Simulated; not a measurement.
**BaReH9: Coordination and ²H quadrupole coupling**

Cell: a Materials Project structure (computed, not necessarily an observed phase).

```yaml
crystal:
  lattice:
    - [5.22524, 0.00000, 0.00000]
    - [-2.61262, 4.52519, 0.00000]
    - [0.00000, 0.00000, 9.69047]
  atoms:
    - { symbol: Ba, position: [0.00000, 0.00000, 0.50000] }
    - { symbol: Ba, position: [0.00000, 0.00000, 0.00000] }
    - { symbol: Re, position: [0.66667, 0.33333, 0.75000] }
    - { symbol: Re, position: [0.33333, 0.66667, 0.25000] }
    - { symbol: H, position: [0.53322, 0.06643, 0.87364] }
    - { symbol: H, position: [0.93357, 0.46678, 0.87364] }
    - { symbol: H, position: [0.53322, 0.46678, 0.87364] }
    - { symbol: H, position: [0.46678, 0.53322, 0.37364] }
    - { symbol: H, position: [0.29943, 0.14971, 0.75000] }
    - { symbol: H, position: [0.14971, 0.29943, 0.25000] }
    - { symbol: H, position: [0.14971, 0.85029, 0.25000] }
    - { symbol: H, position: [0.85029, 0.14971, 0.75000] }
    - { symbol: H, position: [0.85029, 0.70057, 0.75000] }
    - { symbol: H, position: [0.70057, 0.85029, 0.25000] }
    - { symbol: H, position: [0.93357, 0.46678, 0.62636] }
    - { symbol: H, position: [0.46678, 0.93357, 0.12636] }
    - { symbol: H, position: [0.46678, 0.53322, 0.12636] }
    - { symbol: H, position: [0.53322, 0.46678, 0.62636] }
    - { symbol: H, position: [0.53322, 0.06643, 0.62636] }
    - { symbol: H, position: [0.06643, 0.53322, 0.37364] }
    - { symbol: H, position: [0.46678, 0.93357, 0.37364] }
    - { symbol: H, position: [0.06643, 0.53322, 0.12636] }
```

Sites (sets of like atoms) are named by element and the number of their first atom in this list.

Method: Kohn–Sham DFT, PBE, plane waves and PAW, scalar-relativistic, 420 eV cutoff, Γ-centred 6×6×3 k-points, Fermi–Dirac smearing 0.02 eV.

Q(²H) = 2.858 mb.

(1) Rank these H sites by |C_Q|, smallest first.
A. H9: 1 Re at 1.66 Å; also 2 Ba at 2.78 Å
B. H5: 1 Re at 1.70 Å; also 2 Ba at 2.90 Å

Answers

(1) B (0.082 MHz, η = 0.16), A (0.096 MHz, η = 0.21).

At H5 and H9 V_zz points along its bond to Re (within 2°) in each case. Like point charges on the first shell alone (each adding as 1/d³) would give the same order.

Without spin–orbit coupling the gradients at and beside Re can be off by some per cent, at some sites by more.

The run behind this (22 atoms in its input) needed 21 s of wall time on one thread of Intel Xeon Platinum 8259CL (Skylake/Cascade Lake). Command: `dft run input.yaml --threads 1 --pin off --max-ram 2560MiB --backend cpu --events-out ev --progress --plain --runs-dir out`. The host was shared, so the time is rough. The program was a development build.
